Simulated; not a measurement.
# Hf3N2: tests of the settings

An exercise on one series of results from a longer session: the logs are not shown, and one member is left open.

Computed with an electronic-structure code (DFT PBE, scalar-relativistic, plane waves, PAW for the base; runs at other levels say so in their headings and inputs, unless a step's input says otherwise).

**The structure to begin with**

The structure is trigonal, space group R-3m (No. 166). Conventional cell: a = 3.199 Å, b = 3.199 Å, c = 23.265 Å, α = 90.00°, β = 90.00°, γ = 120.00°. Around Hf (site symmetry 3m) lie 3 N at 2.29 Å. Around Hf (site symmetry -3m) lie 6 N at 2.24 Å. N (site symmetry 3m) has 6 Hf at 2.24 to 2.29 Å as nearest neighbours.

As a file:

```xyz
5
Lattice="1.5994 0.9234 7.7548 -1.5994 0.9234 7.7548 0.0000 -1.8469 7.7548" Properties=species:S:1:pos:R:3 pbc="T T T"
Hf    0.0000    0.0000   18.1328
Hf    0.0000    0.0000    5.1317
Hf    0.0000    0.0000    0.0000
N     0.0000    0.0000   14.2359
N     0.0000    0.0000    9.0286
```

Source of the structure: the Materials Project (structure only). It is taken as it stands there.

Set-up of the first run:

Contents of input.yaml:

```yaml
crystal:
  lattice:
    - [1.5994260774, 0.9234290764, 7.7548432223]
    - [-1.5994260774, 0.9234290764, 7.7548432223]
    - [0.0, -1.8468581527, 7.7548432223]
  atoms:
    - { symbol: Hf, position: [0.77941866, 0.77941866, 0.77941866] }
    - { symbol: Hf, position: [0.22058134, 0.22058134, 0.22058134] }
    - { symbol: Hf, position: [0.0, 0.0, 0.0] }
    - { symbol: "N", position: [0.61191553, 0.61191553, 0.61191553] }
    - { symbol: "N", position: [0.38808447, 0.38808447, 0.38808447] }
basis:
  ecutwfc: 420
kpoints:
  mp_grid: { grid: [6, 6, 6] }
hamiltonian:
  xc: pbe
scf:
  occupations: { method: gaussian, width: 0.1 }
output:
  forces: true
  stress: true
  eigenvalues: true
```

Command:

```
dft run input.yaml --threads 1 --pin off --max-ram 2560MiB --backend cpu --events-out ev --progress --plain --runs-dir out
```

Among the steps run: A first look at the start; The base run, for reference; Functional set to LDA; Functional: PBEsol; Functional: r2SCAN.

One of the session's tables, all rows but one given; the rest of the session is left out.

| functional | largest force (eV/Å) |
| --- | --- |
| PBE | 0.182 |
| LDA | 0.371 |
| PBEsol | ? |
| r2SCAN | 0.131 |

Estimate the missing values for PBEsol.

The run gave: largest force (eV/Å): 0.234. In the column «largest force (eV/Å)» it lies between PBE (0.182) and LDA (0.371).

CPU times come from a shared host, so they are rough.

No run finds a gap on its mesh. Pressures at the fixed cell order as LDA, PBEsol, r2SCAN, PBE, and so would the relaxed volumes, smallest first.

To keep in mind: Only the runs so marked include spin-orbit coupling; the others lack it, which matters for elements this heavy.

Wall time of the runs with 5 atoms in the input, where recorded: PBEsol single point, 44 s; LDA single point, 61 s; r2SCAN single point, 79 s; PBE single point (4 runs), 6.2 s to 2.9 min each; PBE single point with spin-orbit coupling, 6.7 min. They ran on one thread of Arm Neoverse V2 or Intel Xeon at 2.7 GHz. The times give a sense of scale, and aren't a controlled comparison. The machines were shared with other jobs. The program was a development build.
